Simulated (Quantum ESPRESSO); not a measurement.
Crystal: SrC2.

```
Sr C
1.0
    -2.05715    2.05715    3.38300
     2.05715   -2.05715    3.38300
     2.05715    2.05715   -3.38300
Sr C
1 2
Direct
  0.00000 0.00000 0.00000
  0.58800 0.58800 0.00000
  0.41200 0.41200 0.00000
```

Base run:

| Item | Value |
| --- | --- |
| Program | Quantum ESPRESSO 7.5 |
| Functional | PBEsol |
| Potentials or basis | GBRV 1.5 PBEsol |
| Cutoff | 612 eV |
| Density cutoff | 4898 eV |
| k mesh | 9 × 9 × 9 |
| Occupations | fermi-dirac, width 0.05 eV |
| Spin | no spin polarisation |

Its results: band gap on the k mesh 1.84 eV, indirect (least direct gap 2.61 eV); pressure 5.5 GPa; largest force 7.139 eV/Å.

The run is repeated on the same cell with these changes: functional from PBEsol to LDA; potentials or basis from GBRV 1.5 PBEsol to GBRV 1.5 LDA. What comes out?

Band gap on the k mesh 1.83 eV, indirect (least direct gap 2.60 eV); pressure 2.8 GPa; largest force 6.358 eV/Å.

Caveats: forces of over 1 eV/Å show positions far from the minimum, so gaps and moduli don't describe the material at rest; an odd mesh through Γ misses points on the zone boundary, where band edges often lie (some runs).

Not every run made on this cell is shown here.

Wall-clock times with 3 atoms in the input: PBEsol single point, 22 s on 2 MPI ranks of Arm Neoverse V2; LDA band structure, 44 s on 2 MPI ranks of Intel Xeon Platinum 8259CL (Skylake/Cascade Lake). Each time covers all that its run computed. The hosts were shared with other jobs, which can slow a run.
